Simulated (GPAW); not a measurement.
Crystal: BeTe.

```
Te Be
1.0
     0.00000    2.77000    2.77000
     2.77000    0.00000    2.77000
     2.77000    2.77000    0.00000
Te Be
1 1
Cartesian
  4.1550 4.1550 4.1550
  0.0000 0.0000 0.0000
```

```yaml
Program: GPAW 26.7.0
Task: relaxation of cell and atoms
Functional: revPBE
Dispersion: D4
Potentials_or_basis: the program's PAW data sets (release 1.2.1) made for this functional
Cutoff: 800 eV
Basis: pw
k_mesh: 8 × 8 × 8
Occupations: fermi-dirac, width 0.05 eV
Spin: no spin polarisation
```

At the start: pressure 1.5 GPa; volume 21.25 Å³/atom.

Q: Where does the relaxation end?

A: Over 3 steps the energy falls by 2.1 meV/atom and the volume is 21.73 Å³/atom (+2.2 %); space group F-43m (No. 216, to 0.05 Å).

Step by step:
```
step  energy change (eV)  largest force (eV/Å)  pressure (GPa)  volume (Å³)
   1              0.0000                0.0000            1.46        42.51
   2             -0.0015                0.0000            1.18        42.68
   3             -0.0043                0.0000            0.02        43.45
```

Final structure:
```xyz
2
Lattice="0.0000 2.7904 2.7904 2.7904 0.0000 2.7904 2.7904 2.7904 0.0000" Properties=species:S:1:pos:R:3 pbc="T T T"
Te    4.1855    4.1855    4.1855
Be    0.0000    0.0000    0.0000
```

Caveat: the real-space grid changes only in steps as the cell moves.

Run time: the revPBE+D4 cell relaxation behind this (2 atoms in its input) needed 62 s of wall time on one thread of Arm Neoverse V2. The host was shared, so the time is rough.
